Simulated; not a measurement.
**LiBr (Fm-3m): calculation of the elastic constants**

What are the elastic constants of LiBr (Fm-3m), and is the cell stable? Aim: a calculation of the elastic constants, for LiBr (Fm-3m), run from a script.

Program: the Python package of the program. Level of theory: DFT PBE, plane waves, PAW. These are calculated values, not measurements.

**Measured values to compare with.**

All values here are for bulk LiBr and come from reference works, so they suit general comparison rather than fine tests. The cubic lattice constant is $a = 5.5013$ Å at $299.15$ K [1]; the same figure is tabulated for room temperature [3], and a rounded $5.50$ Å also appears [2]. The Li–Br nearest-neighbour distance is given as $2.751$ Å at room temperature [4] and as $2.75$ Å [5], which is half the cell edge, as the structure requires. The density of the solid, $3.46$ g/cm³ [14], fits this cell. Thermal expansion and zero-point motion make the room-temperature cell edge larger than that of a static lattice, by roughly 1%.

The high-frequency dielectric constant is $\varepsilon_\infty = 3.16$ [9] or $3.17$ [10], and the static constant is $\varepsilon_0 = 13.23$ [9] or $13.25$ [10]. The static values include the lattice contribution, so a calculation with clamped ions should be compared with $\varepsilon_\infty$ only. The refractive index at the sodium D line is $1.784$ [15]; its square lies slightly above $\varepsilon_\infty$, as normal dispersion in the visible would lead one to expect.

The enthalpy of fusion is $17.6$ kJ/mol at $825$ K [7] and $17.7$ kJ/mol at $823.05$ K [8]. For dissolution of the solid in water to Li⁺(aq) and Br⁻(aq) at $298.15$ K, the standard enthalpy is $-48.8$ kJ/mol [11]; a second tabulation gives $-11670$ cal/mol at infinite dilution [12], which is the same value within rounding. Either figure tests a computed crystal energy only in combination with the hydration enthalpies of the two ions.

The Br $3d_{5/2}$ binding energy from X-ray photoelectron spectroscopy is $69.2 \pm 0.3$ eV, with C $1s$ set at $284.8$ eV [6]. That scale is not referred to the valence-band maximum, so computed core levels need a common reference before comparison.

The compiled band gap is $7.6$ eV [13]. It serves as a coarse guide, because strong excitonic absorption in LiBr makes the gap depend on how it is read from a spectrum.

The least secure value is the mean volume expansion coefficient, $140 \times 10^{-6}$ K⁻¹ between $0$ and $79$ °C [16], an old figure somewhat below modern ones.

Sources

[1] a printed reference work, on crystallographic lattice constants of selected inorganic compounds
[2] a printed reference work, on common cubic crystal structures and lattice constants
[3] a printed reference work, on crystallographic data and neutron monochromator reference tables
[4] a printed reference work, on cohesive energy and bulk modulus of alkali halides
[5] a printed reference work, on lattice spacings and radii of ionic crystals
[6] a printed reference work, on XPS core-level binding energies of elements and compounds
[7] a printed reference work, on enthalpies of fusion of inorganic substances
[8] a printed reference work, on heat capacities, lattice energies and fusion enthalpies
[9] a printed reference work, on infrared lattice vibrations and dielectric constants of crystals
[10] a printed reference work, on dielectric properties of ionic and covalent insulators
[11] a printed reference work, on enthalpy and entropy of dissolving ionic solids
[12] a printed reference work, on heats of solution of electrolytes in water
[13] a printed reference work, on electronegativity and band gaps of binary semiconductors
[14] a printed reference work, on physical properties of inorganic compounds
[15] a printed reference work, on physical properties of inorganic compounds
[16] a printed reference work, on thermal expansion correlated with bonding and melting

Compared below:

A printed reference work (monograph) reports, for a bulk crystal of LiBr: band gap 7.6 eV.

The session ends by setting its results against them.

### 1 The structure

The structure is cubic, space group Fm-3m (No. 225). Conventional cell: a = 5.501 Å, b = 5.501 Å, c = 5.501 Å, α = 90.00°, β = 90.00°, γ = 90.00°. Li (site symmetry m-3m) is surrounded by 6 Br at 2.75 Å. Br (site symmetry m-3m) has 6 Li at 2.75 Å as nearest neighbours.

The script holds or builds the structure itself.

### 2 Script

run_elastic.py

```python
import dft
import numpy as np

libr = (
    dft.Lattice.of((0.0, 2.7506, 2.7506), (2.7506, 0.0, 2.7506), (2.7506, 2.7506, 0.0))
    .atom("Li", (0.0, 0.0, 0.0))
    .atom("Br", (0.5, 0.5, 0.5))
)

base = (
    libr.calculation()
    .occupations("cold", width=50 * dft.meV)
    .functional("pbe")
    .kpoints(7, 7, 7)
)
outcome = base.elastic("relaxed_ion", amplitude=0.003).run()
elastic = outcome.elastic

C = np.asarray(elastic.c_gpa)
for i in range(6):
    for j in range(i, 6):
        if abs(C[i, j]) > 0.05:
            print(f"C{i + 1}{j + 1} = {C[i, j]:.1f} GPa")
print("smallest eigenvalue of C:", round(elastic.stability.min_eigenvalue_gpa, 1), "GPa; stable:", elastic.stability.stable)
if elastic.stability.min_eigenvalue_gpa > 0:
    m = elastic.moduli
    anisotropy = 5 * m.g_voigt_gpa / m.g_reuss_gpa + m.k_voigt_gpa / m.k_reuss_gpa - 6
    print(f"Voigt K {m.k_voigt_gpa:.1f} G {m.g_voigt_gpa:.1f}; Reuss K {m.k_reuss_gpa:.1f} G {m.g_reuss_gpa:.1f}; universal anisotropy index {anisotropy:.3f}")
    S = np.linalg.inv(elastic.c_gpa)
    print("Young modulus along x, y, z (GPa):", np.round(1 / np.diag(S)[:3], 1))
    print("linear compressibility along x, y, z (1/TPa):", np.round(1000 * S[:3, :3].sum(axis=1), 2))
```

### 3 What the engine is handed

The package turns the script's settings into the engine's input:

```yaml
crystal:
  lattice:
    - [0.0, 2.7506, 2.7506]
    - [2.7506, 0.0, 2.7506]
    - [2.7506, 2.7506, 0.0]
  atoms:
    - { symbol: Li, position: [0.0, 0.0, 0.0] }
    - { symbol: Br, position: [0.5, 0.5, 0.5] }
kpoints:
  mp_grid:
    grid: [7, 7, 7]
hamiltonian:
  xc: pbe
scf:
  occupations:
    method: cold
    width: 0.05
elastic:
  mode: relaxed_ion
  amplitude: 0.003
```

### 4 Launch

Run with:

```console
python run_elastic.py
```

Output:

```text
DeckWarning: basis.ecutwfc = 420 eV, auto-derived from the records' recommended cutoffs: set by Li (normal level)
C11 = 43.3 GPa
C12 = 17.9 GPa
C13 = 17.9 GPa
C22 = 43.3 GPa
C23 = 17.9 GPa
C33 = 43.3 GPa
C44 = 19.4 GPa
C55 = 19.4 GPa
C66 = 19.4 GPa
smallest eigenvalue of C: 19.4 GPa; stable: True
Voigt K 26.3 G 16.7; Reuss K 26.3 G 16.0; universal anisotropy index 0.218
Young modulus along x, y, z (GPa): [32.9 32.9 32.9]
linear compressibility along x, y, z (1/TPa): [12.65 12.65 12.65]
```

(Warnings from the package without file and line.)

It took 5.8 s on 1 thread of Intel Xeon 6975P-C (Granite Rapids), shared host; peak memory 0.42 GiB.

### 5 The run's own record

The report of the run holds:

| item | value |
| --- | --- |
| SCF cycles in all | 54 |
| k-points solved | 20 |
| plane waves | 869 |
| bands | 9 |
| valence electrons | 10 |
| free energy (eV) | -2990.95930 |
| Fermi level (eV) | 4.545 |
| lowest empty less highest filled level on the mesh, by band count (eV) | 4.938 |
| pressure (GPa; positive when compressed) | 0.14 |

### 6 The elastic tensor

C in GPa, Voigt order xx yy zz yz xz xy:

```
43.3 17.9 17.9  0.0  0.0  0.0
17.9 43.3 17.9  0.0  0.0  0.0
17.9 17.9 43.3  0.0  0.0  0.0
 0.0  0.0  0.0 19.4  0.0  0.0
 0.0  0.0  0.0  0.0 19.4  0.0
 0.0  0.0  0.0  0.0  0.0 19.4
```

Its eigenvalues (GPa): 19.4, 19.4, 19.4, 25.4, 25.4, 79.0.

### 7 What came out

| quantity | value |
| --- | --- |
| free energy | -2990.9593 eV (-1495.4796 eV/atom) |
| gap on the mesh | 4.94 eV |
| pressure | 0.14 GPa |
| largest force | 0.000 eV/Å |
| bulk modulus (Hill) | 26.3 GPa |
| shear modulus (Hill) | 16.4 GPa |
| least eigenvalue of C | 19.4 GPa |

What this shows: C is positive definite: mechanically stable against homogeneous strain. The ratio K/G is 1.61, on the brittle side of Pugh's 1.75. On the mesh the gap is 4.94 eV; the true edges may lie between its points. Against the measured gap of LiBr, 7.6 eV (a printed reference work (monograph)), the calculated 4.94 eV is off by -35.0 %. Semilocal functionals underestimate gaps, which is the main cause of such a shortfall; excitons and temperature, left out, lower measured gaps and so can't explain it. The pressure is near zero, so the volume is close to this level's equilibrium. All forces vanish by symmetry. The starting cell is as deposited in a crystallographic database. The constants belong to the cell that was strained; where it wasn't relaxed first it may be under stress.
